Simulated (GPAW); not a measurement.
Crystal: Ru.

```
Ru
1.0
     2.70580    0.00000    0.00000
    -1.35290    2.34329    0.00000
     0.00000    0.00000    4.28190
Ru
2
Direct
  0.66667 0.33333 0.75000
  0.33333 0.66667 0.25000
```

* Program: GPAW 26.7.0
* Task: relaxation of cell and atoms
* Functional: PBEsol
* Dispersion: D4
* Potentials or basis: PAW data sets generated in the run's folder for this functional
* Cutoff: 600 eV
* Basis: pw
* k mesh: 8 × 8 × 5
* Occupations: fermi-dirac, width 0.05 eV
* Spin: no spin polarisation

At the start: pressure -10.8 GPa; volume 13.57 Å³/atom.

Question: How do energy, volume and symmetry change on relaxing?

Answer: Over 4 steps the energy falls by 14.3 meV/atom and the volume is 13.14 Å³/atom (-3.2 %); space group P6_3/mmc (No. 194, to 0.05 Å).

Step by step:
| step | energy change (eV) | largest force (eV/Å) | pressure (GPa) | volume (Å³) |
| --- | --- | --- | --- | --- |
| 1 | 0.0000 | 0.0001 | -10.75 | 27.15 |
| 2 | -0.0243 | 0.0001 | -4.53 | 26.62 |
| 3 | -0.0285 | 0.0002 | 0.22 | 26.26 |
| 4 | -0.0286 | 0.0001 | 0.00 | 26.28 |

Final structure:
```cif
data_structure
_symmetry_space_group_name_H-M 'P 1'
_symmetry_Int_Tables_number 1
_cell_length_a 2.6775
_cell_length_b 2.6775
_cell_length_c 4.2325
_cell_angle_alpha 90.000
_cell_angle_beta 90.000
_cell_angle_gamma 120.000
_cell_volume 26.28
loop_
_atom_site_label
_atom_site_type_symbol
_atom_site_fract_x
_atom_site_fract_y
_atom_site_fract_z
_atom_site_occupancy
Ru1 Ru 0.66667 0.33333 0.75000 1
Ru2 Ru 0.33333 0.66667 0.25000 1
```

Caveat: the real-space grid changes only in steps as the cell moves; pairwise dispersion overbinds metals, which lowers pressure and volume.

The PBEsol+D4 cell relaxation behind this (2 atoms in its input) took 69 s on one thread of Arm Neoverse V1. The host was shared, so the time is rough.
